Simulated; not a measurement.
The system is CuO (Tenorite).

```xyz
4
Lattice="2.3418 -1.7113 0.0000 2.3418 1.7113 0.0000 -0.8500 0.0000 5.0579" Properties=species:S:1:pos:R:3 pbc="T T T"
Cu    0.7398   -0.8817    2.5292
Cu    1.1850    0.8812    0.0393
O     1.6884    0.2902    3.8152
O     2.1015   -0.2909    1.2727
```

The cell isn't the ideal one: atoms moved at random, drawn with an rms of 0.05 Å.

Below is the output of the program for this cell. Logs are shortened: lines on timing, memory, paths and dates and some standing lists are left out, and cuts for length are marked.

```text
Warning: RAYON_NUM_THREADS=2 ignored (pool sized by the plan → 2); use --threads N
Cu: projections on atomic orbitals take those of the free atom 1s2 2s2 2p6 3s2 3p6 3d10 4s1, of charge +0.00 (hamiltonian.pseudopotentials.projection_atoms)
O: projections on atomic orbitals take those of the free atom 1s2 2s2 2p4, of charge +0.00 (hamiltonian.pseudopotentials.projection_atoms)
LAPW: plane waves up to 10.846 Å⁻¹, error target 1.0e-3 eV per atom; small_component_spin mean_spin; O in spheres of 0.866 Å, 8 of its electrons in bands, Dirac shells []; Cu in spheres of 1.066 Å, 19 of its electrons in bands, Dirac shells [] (how accurate: hamiltonian.pseudopotentials.lapw.basis_error, Limitations)
Engine: dft, aarch64-unknown-linux-gnu
Pseudopotentials: kind: all_electron
Pseudopotential: Cu, LAPW, valence charge 19, lapw/all_electron/scalar/gaussian/Cu, Koelling and Harmon's equation, gaussian nucleus
Pseudopotential: O, LAPW, valence charge 8, lapw/all_electron/scalar/gaussian/O, Koelling and Harmon's equation, gaussian nucleus
Functional definition: PBEsol
  exchange = pbesol_x
  correlation = pbesol_c
Crystal: 4 atoms, lattice volume = 40.540 Å³
Basis set: ecut = 448.1635621450191 eV, 851 PW (Γ), exchange–correlation at level 2
Bands: 33, of which v1, the nominal top of the filled ones, is band 27 counted from 1 (26 counted from 0)
Symmetry: 1 space group operations
Space group: P1 (ITA 1), of the structure as read, at distance tolerance 3.4e-5 Å
k-points: 252 of 500 (time reversal used)
Non-local potential: Cu, projectors of the file, none
Non-local potential: O, projectors of the file, none
Initial density: superposition of atomic densities (chi_scale 0.1, normalization cell, long waves kept (reshape's long-wave potential 0.02 eV rms))
Initial wavefunctions: plane waves of lowest kinetic energy (no species holds an atomic orbital)
Functional: x = pbesol(κ = 0.804, μ = 0.12345679012345678), c = pbesol(β = 0.046)
iter 1 solved again at ethr=2.16e-2 eV; its pass at ethr=1.00e-1 eV (dr2=1.16e1 eV) is discarded
[... 21 lines left out ...]
Harris-Foulkes:  -94076.558497 eV  (|F-HF|=2.00e-8)
Internal energy: -94076.539302 eV  (E = F + TS)
E sigma→0 (E₀):  -94076.548899 eV
Entropy (-TS):   -0.019196 eV (-4.799 meV/atom)
Fermi energy:    12.017201 eV
--- Per-component energies (eV) ---
  E_band       = -2833.745593
  E_kinetic    = 95602.589356
  E_xc         = -4055.175649
  E_electrostatic = -185623.953008  (all electrons and nuclei)
  E_smearing   = -0.019196  (= −TS)
  E_closure    = 0.000000  (closes the sum)
  E_atoms      = -94055.158867  (free atoms, spherical and without spin; not in F)
  Σ components = -94076.558497   (vs F -94076.558497, Δ=0.00e0)
  Basis errors (estimates in eV, not in F): energy 4.2e-4 per atom: plane waves 3.9e-4 (2.3e-4 summed), levels above the bands 2.0e-107, relativity 6.9e-8, radial functions 3.1e-5, core shells 8.3e-9; eigenvalues (radial functions only) 7.8e-6; not estimated: angular momenta, meshes, grids; target (lapw.basis_error) 1.0e-3; muffin-tin radii O 0.866 Å, Cu 1.066 Å
--- Forces (eV/Å), atoms counted from 1 ---
  atom   1  Cu    -0.04623085     0.13910830     0.37548476
  atom   2  Cu    -0.18816987     0.00499477    -0.32851430
  atom   3  O      0.09626324    -0.47123292    -0.09825665
  atom   4  O      0.13813826     0.32712339     0.05129136
  max |Σ_I F_I| component: 6.45e-6 eV/Å
--- Stress (GPa, compression-positive) ---
       -3.294687      -0.172005      -0.844218
       -0.172005      -0.590183      -0.437399
       -0.844218      -0.437399      -5.042500
  P = ⅓ Tr σ = -2.9758 GPa (-29.758 kbar)
--- Band table (eV; the first three rows and the last of 252) ---
  k-point 0: bands = ["-492.9737", "-492.8707", "-100.2488", "-100.2202", "-57.9276", "-57.8946", "-57.8912", "-57.8617", "-57.5094", "-57.4933", "-7.8885", "-6.5112", "3.7647", "6.4104", "6.8063", "8.6893", "8.8072", "8.8919", "9.0181", "9.0571", "9.2898", "9.4189", "9.6608", "9.8267", "9.8848", "10.3961", "12.2297", "12.9609", "13.6333", "17.8574", "20.0982", "25.1635", "27.5477"]
  k-point 1: bands = ["-492.9737", "-492.8707", "-100.2488", "-100.2202", "-57.9276", "-57.8943", "-57.8912", "-57.8619", "-57.5094", "-57.4933", "-7.7817", "-6.6654", "4.1478", "6.4909", "6.8372", "8.0706", "8.3570", "8.4132", "9.0641", "9.2599", "9.4920", "9.5390", "9.7514", "9.9442", "10.1296", "10.2869", "12.1981", "12.8070", "14.1728", "17.3457", "20.8908", "25.2066", "26.9480"]
  k-point 2: bands = ["-492.9737", "-492.8707", "-100.2488", "-100.2202", "-57.9275", "-57.8940", "-57.8913", "-57.8623", "-57.5094", "-57.4933", "-7.4976", "-7.0238", "5.1774", "6.5869", "6.6956", "6.8946", "7.9688", "8.0425", "9.2318", "9.3281", "9.5842", "9.6574", "9.7116", "9.9488", "10.3979", "10.5121", "12.1666", "12.4387", "15.2803", "16.3960", "22.5537", "24.4778", "25.9672"]
  k-point 251: bands = ["-492.9737", "-492.8707", "-100.2474", "-100.2188", "-57.9407", "-57.9053", "-57.8933", "-57.8608", "-57.5178", "-57.5017", "-6.5192", "-6.2617", "5.0675", "5.6209", "6.3062", "6.3874", "6.8064", "7.2172", "9.1630", "9.4732", "9.7811", "9.8238", "10.2946", "10.3063", "10.6862", "10.7838", "11.3304", "11.9801", "16.5378", "17.7143", "20.5437", "21.2659", "24.5613"]
--- Löwdin populations: 4 sites ---
  site symbol       q [e]
     0     Cu     27.9959
     1     Cu     27.9870
     2      O      8.8894
     3      O      8.8967
  spilling = 0.003123 (of n_electrons = 74.000000)
```

Q: Write the input and the command behind it.

A: Single point with PBEsol, no spin polarisation. The files as run (others can give the same):

input.yaml
```yaml
crystal:
  lattice:
    - [2.34185, -1.7113, 0.0]
    - [2.34185, 1.7113, 0.0]
    - [-0.8500274268, 0.0, 5.0578693947]
  atoms:
    - { symbol: Cu, position: [0.506306, -0.008913, 0.500046] }
    - { symbol: Cu, position: [-0.00305, 0.511865, 0.007766] }
    - { symbol: O, position: [0.412581, 0.582175, 0.754304] }
    - { symbol: O, position: [0.579359, 0.409346, 0.251624] }
kpoints:
  mp_grid: { grid: [10, 10, 5] }
scf:
  occupations: { method: fermi_dirac, width: 0.05 }
hamiltonian:
  xc: pbesol
  pseudopotentials: { kind: all_electron, lapw: { basis_error: 0.001 } }
output:
  forces: true
  stress: true
  eigenvalues: true
  populations: true
```

Potentials or basis: all-electron LAPW, scalar-relativistic.
Launch:
```bash
$ dft run input.yaml --threads 2 --pin off --max-ram 8192MiB --backend cpu --events-out ev --progress --plain --runs-dir out
```

Caveat: the run has no spin polarisation; semilocal functionals often make such compounds metallic where correlation or magnetic order opens a gap, which also shifts bond lengths.

A run of the PBEsol single point behind this (4 atoms in its input) took 2.9 min of wall time on 2 threads of Arm Neoverse V2, with a peak memory of 1.3 GiB. The host was shared, so the time is rough. The program was a development build.
